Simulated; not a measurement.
Crystal: MgGeP2.

```
CELL_PARAMETERS angstrom
-2.87964 2.87964 5.31203
2.87964 -2.87964 5.31203
2.87964 2.87964 -5.31203
ATOMIC_POSITIONS crystal
Ge 0.75000 0.25000 0.50000
Ge 0.00000 0.00000 0.00000
P 0.65544 0.12500 0.03044
P 0.09456 0.62500 0.96956
P 0.37500 0.34456 0.46956
P 0.87500 0.90544 0.53044
Mg 0.25000 0.75000 0.50000
Mg 0.50000 0.50000 0.00000
```

The cell comes from a database or a generator and needn't be the stable form of this composition.

Base run:

| Item | Value |
| --- | --- |
| Program | unnamed code |
| Functional | PBEsol |
| Potentials or basis | built-in PAW |
| Cutoff | 420 eV |
| Density cutoff | 1680 eV |
| k mesh | 5 × 5 × 5 |
| Occupations | fermi-dirac, width 0.05 eV |
| Spin | no spin polarisation |

Its results: band gap on the k mesh 1.35 eV, direct; pressure -0.2 GPa; largest force 0.027 eV/Å.

**Question.** The run is repeated on the same cell with these changes: functional from PBEsol to BLYP. What comes out?

**Answer.** Band gap on the k mesh 1.63 eV, indirect (least direct gap 1.67 eV); pressure 4.5 GPa; largest force 0.399 eV/Å.

BLYP binds less tightly than PBEsol, so the same cell stands under more pressure.

Caveats: the PAW data sets come from PBE, with cores solved anew for the run's functional, which leaves a small shift of forces and pressure; the potentials were made for another functional, which shifts forces and pressure (some runs).

Not every run made on this cell is shown here.

Wall time of the runs with 8 atoms in the input: PBEsol band structure, 6.8 s; BLYP band structure, 6.8 s. They ran on 4 threads of Intel Xeon Platinum 8559C (Emerald Rapids). Launch command: `dft run input.yaml --threads 4 --pin off --max-ram 11264MiB --backend cpu --events-out ev --progress --plain --runs-dir out`. This isn't a like-for-like benchmark. The hosts were shared with other jobs. The program was a development build.
